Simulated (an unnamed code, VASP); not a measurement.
CuO in VASP and in the unnamed code

```
CELL_PARAMETERS angstrom
4.21569 0.00000 0.00000
0.00000 4.21569 0.00000
0.00000 0.00000 3.93880
ATOMIC_POSITIONS crystal
Cu 0.50000 0.00000 0.50000
Cu 0.00000 0.50000 0.50000
Cu 0.00000 0.00000 0.00000
O 0.00000 0.00000 0.50000
O 0.50000 0.00000 0.00000
O 0.00000 0.50000 0.00000
```

Change from the starting cell: volume scaled by 1.04.

Alike in both runs: task single point; functional PBE; k mesh 7 × 7 × 7; occupations fermi-dirac, width 0.05 eV; no spin polarisation.

|  | VASP | unnamed code |
| --- | --- | --- |
| version | VASP 6.6.1 | unnamed code |
| potentials or method | VASP PAW PBE potentials, release 64 (Cu, O) | unnamed-code PAW |
| plane-wave cutoff (eV) | 520 | 420 |
| valence electrons in the cell | 51 | 75 |

|  | VASP | unnamed code | unnamed code less VASP |
| --- | --- | --- | --- |
| gap on the k mesh at the Fermi level (eV) | none | none | - |
| pressure (GPa) | -3.1 | -3.6 | -0.47 |
| largest component of the traceless stress (GPa) | 2.64 | 3.15 | +0.511 |

A gap of «none» marks a metal or a gap that the smearing closes. The two sets of potentials don't hold the same shells in valence.

Caveats: an odd number of electrons without spin polarisation forces a metal; a magnetic or distorted state may lie lower; the run has no spin polarisation; semilocal functionals often make such compounds metallic where correlation or magnetic order opens a gap, which also shifts bond lengths; the pressure holds a Pulay correction of +0.6 GPa for the finite cutoff (unnamed code).

Cost of the runs:

- unnamed code: 2.3 s of wall time on 2 threads of an Intel Xeon 6975P-C (Granite Rapids), started by `dft run input.yaml --threads 2 --pin off --max-ram 5120MiB --backend cpu --events-out ev --progress --plain --runs-dir out`.

Each run was timed once on a shared host, so it is rough. A time includes anything else that the run computed. The unnamed code was a development build.
